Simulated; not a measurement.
YbAg: what relativity and spin–orbit coupling change

```
CELL_PARAMETERS angstrom
3.64380 0.00000 0.00000
0.00000 3.64380 0.00000
0.00000 0.00000 3.64380
ATOMIC_POSITIONS crystal
Yb 0.50000 0.50000 0.50000
Ag 0.00000 0.00000 0.00000
```

Atom numbers follow the list: Yb1, Ag2.

Conventional cell: a = 3.644 Å, b = 3.644 Å, c = 3.644 Å, α = 90.00°, β = 90.00°, γ = 90.00°. Around Yb (atom 1) lie 8 Ag at 3.16 Å. Ag (atom 2) has 8 Yb at 3.16 Å as nearest neighbours.

The cell is the one relaxed in the Materials Project (mp-2266), not relaxed further here; entries there can be hypothetical.

Semilocal functionals without a Hubbard term describe localised f shells poorly; where the shell is localised, the real material differs.

One fixed cell is solved with LDA by full-potential LAPW under different relativistic treatments. Pressure is positive in compression.

Settings: a Γ-centred 10×10×10 k mesh, Fermi–Dirac smearing of 0.05 eV, basis error target 1 meV/atom, no spin polarisation.

```csv
setting,P (GPa)
scalar-relativistic,-5.55
non-relativistic,?
with spin–orbit coupling,?
"scalar-relativistic, inner shells corrected to Dirac",-5.53
```

Task: What belongs in the row "non-relativistic", column "P (GPa)"?

Result: 2.58.

Task: Give the missing entry: row "with spin–orbit coupling", column "P (GPa)".

Result: -6.16.

Cost: 4 timed runs behind this (inputs of 2 atoms) took 7.2 s to 1.8 min of wall time each, on one thread of Arm Neoverse V1 (where recorded). Launch command: `dft run input.yaml --threads 1 --pin off --max-ram 3072MiB --backend cpu --events-out ev --progress --plain --runs-dir out`. Some hosts were shared, and the program was a development build.
